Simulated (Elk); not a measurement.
Along the shortest PrZn bond

```yaml
crystal:
  lattice:
    - [3.70290, 0.00000, 0.00000]
    - [0.00000, 3.70290, 0.00000]
    - [0.00000, 0.00000, 3.70290]
  atoms:
    - { symbol: Pr, position: [0.00000, 0.00000, 0.00000] }
    - { symbol: Zn, position: [0.50000, 0.50000, 0.50000] }
```

Atom numbers follow the list: Pr1, Zn2.

The cell is the one relaxed in the Materials Project (mp-460), not relaxed further here; entries there can be hypothetical.

Semilocal functionals without a Hubbard term describe localised f shells poorly; where the shell is localised, the real material differs.

Runs of this kind can end on a higher state of the open shell or of the magnetic order, so this needn't be the ground state of the method.

Spin–orbit coupling is left out, though it moves levels of the heavy atoms by tenths of an eV or more.

Method: Elk 11.2.3 with local patches, DFT, PBE, all-electron APW+lo, Dirac cores, scalar-relativistic bands.

Sampling and basis: a Γ-centred 9×9×9 k mesh, Fermi–Dirac smearing of 0.0272 eV, R·Kmax = 8 on the mean sphere radius, lmax = 10, spin-polarised from start moments Pr1 up, ending with a cell moment of 2.79 μB; no run of a second program bears this one out, and levels, gaps and moments can depend on Elk's basis and start.

The line runs from the nucleus of Pr1 to its nearest neighbour, Zn2 or a periodic image of it, 3.207 Å away.

Sphere radii: Pr 2.80, Zn 2.40 bohr.

The ELF can kink where the line crosses a sphere's surface.

Q: Where is the density lowest on the line, and how low?

A: 0.14 e/Å³, about 1.68 Å from Pr1, where the ELF is 0.19.

The profile (rows next to the minimum left out):

| x (Å) | density (e/Å³) | ELF | spin density (μB/Å³) |
| --- | --- | --- | --- |
| 0.109 | 1130 | 0.70 | 4.38 |
| 0.326 | 57.1 | 0.82 | 6.04 |
| 0.544 | 7.74 | 0.41 | 1.67 |
| 0.761 | 2.48 | 0.70 | 0.466 |
| 0.978 | 0.986 | 0.77 | 0.147 |
| 1.196 | 0.385 | 0.44 | 0.0533 |
| 2.283 | 0.45 | 0.18 | 0.00455 |
| 2.500 | 1.47 | 0.26 | 0.00119 |
| 2.718 | 8.53 | 0.64 | -0.00304 |
| 2.935 | 48.8 | 0.65 | -0.00689 |

The Elk run behind this (2 atoms in its input) took 3.2 min on one thread (processor not recorded).
